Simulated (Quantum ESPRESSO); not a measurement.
CuO under changes of volume

One of the cells (11.053 Å³/atom); the others are scaled copies at fixed shape and fractional positions:

```
CELL_PARAMETERS angstrom
1.99097 -2.15355 0.00000
1.99097 2.15355 0.00000
0.00000 0.00000 5.15593
ATOMIC_POSITIONS crystal
Cu 0.50000 0.00000 0.00000
Cu 0.00000 0.50000 0.50000
O 0.50000 0.50000 0.25000
O 0.50000 0.50000 0.75000
```

Measurements of this composition are mostly on another form, of space group No. 15.

```yaml
Program: Quantum ESPRESSO 7.5
Functional: PBEsol
Potentials_or_basis: GBRV 1.5 PBEsol
Cutoff: 762 eV
Density_cutoff: 6095 eV
k_mesh: 9 × 9 × 5
Occupations: fermi-dirac, width 0.05 eV
Spin: no spin polarisation
```

```csv
volume (Å³/atom),energy over the lowest point (meV/atom),pressure (GPa)
10.390,4.90,5.1
10.611,0.00,1.1
10.832,0.33,-2.4
11.053,5.28,-5.6
11.274,14.38,-8.4
11.496,?,?
11.717,43.14,-13.1
```

Problem. What does the run at 11.496 Å³/atom give?

Solution. Energy over the lowest point 27.13 meV/atom; pressure -10.8 GPa.

Worked out: A Birch-Murnaghan fit of order 3 (a polynomial in V^(-2/3)) to the other rows has its minimum at 10.71 Å³/atom with B0 = V·E''(V) = 174 GPa and B' = 4.8 at fixed shape and positions, which overstates the stiffness. It gives 27.17 meV/atom at 11.496 Å³/atom, against the run's 27.13, and -dE/dV = -10.5 GPa, against -10.8.

Energies are extrapolated to zero smearing.

Caveats: the run has no spin polarisation.

Run times: 7 timed runs behind this (PBEsol single point; inputs of 4 atoms) needed 63 s to 1.8 min of wall time each (median 91 s), on 2 MPI ranks of Arm Neoverse V1. Launch command: `OMP_NUM_THREADS=1 mpirun -n 2 pw.x -nk 2 -in pw.in > pw.out`. The hosts were shared with other jobs.
